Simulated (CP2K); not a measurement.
V in CP2K: convergence with k mesh

V:

```xyz
1
Lattice="2.6770 0.0000 0.0000 -0.6803 2.6459 0.0000 -0.7034 -1.2622 1.9321" Properties=species:S:1:pos:R:3 pbc="T T T"
V    -0.0264    0.0000   -0.0172
```

The cell isn't the ideal one: cell strained at random at fixed volume.

* Program: CP2K 2026.2
* Task: single point
* Functional: LDA
* Potentials or basis: all electrons (GAPW); pob-DZVP-rev2 basis
* Density cutoff: 6803 eV
* k mesh: 3 × 3 × 4
* Occupations: fermi-dirac, width 0.0259 eV
* Spin: collinear spin, ferromagnetic start
* Starting moments: [2.0] μB

These are the settings of the first run; the series varies k mesh, with any setting tied to it.

Hardware: 1 thread of Arm Neoverse V2, on a shared host.

Problem. The values tried are 3 × 3 × 4, 4 × 5 × 5, 5 × 6 × 6, 7 × 7 × 8, 8 × 8 × 9, 10 × 10 × 11, 11 × 12 × 14, 14 × 15 × 17, loosest first. From which on does the absolute moment stay within 0.02 μB of the tightest run that finished?

Solution. From 4 × 5 × 5 on.

```
      k mesh  energy less the tightest run, at zero smearing (meV/atom)  pressure (GPa)  absolute moment (μB)  SCF cycles  CPU time (s)  peak memory (GiB)
   3 × 3 × 4                                                     126.80          -21.62                  0.33          41            86               0.24
   4 × 5 × 5                                                      -1.35          -22.18                  0.00          32            75               0.24
   5 × 6 × 6                                                      -6.52          -22.61                  0.00          19            51               0.24
   7 × 7 × 8                                                      -3.92          -22.77                  0.00          19            66               0.26
   8 × 8 × 9                                                       0.86          -22.86                  0.00          18            73               0.27
10 × 10 × 11                                                       1.26          -22.93                  0.00          21           120               0.31
11 × 12 × 14                                                       1.70          -22.84                  0.00          19           160               0.36
14 × 15 × 17                                                       0.00          -22.87                  0.00          20           290                0.5
```

Against the tightest run, the pressure stays within 0.1 GPa from 8 × 8 × 9 on. Not settled before the last step: the energy (to 1 meV/atom). Meshes of other sizes hit other points, so gaps and Fermi surfaces needn't settle smoothly. The tightest run that finished is the yardstick and may itself not be fully converged.

Caveat, for the tightest run too: all-electron without relativistic terms, which shifts volumes and levels from the 3d row on; the basis of atomic orbitals isn't converged, which shifts pressures, moduli and gaps.
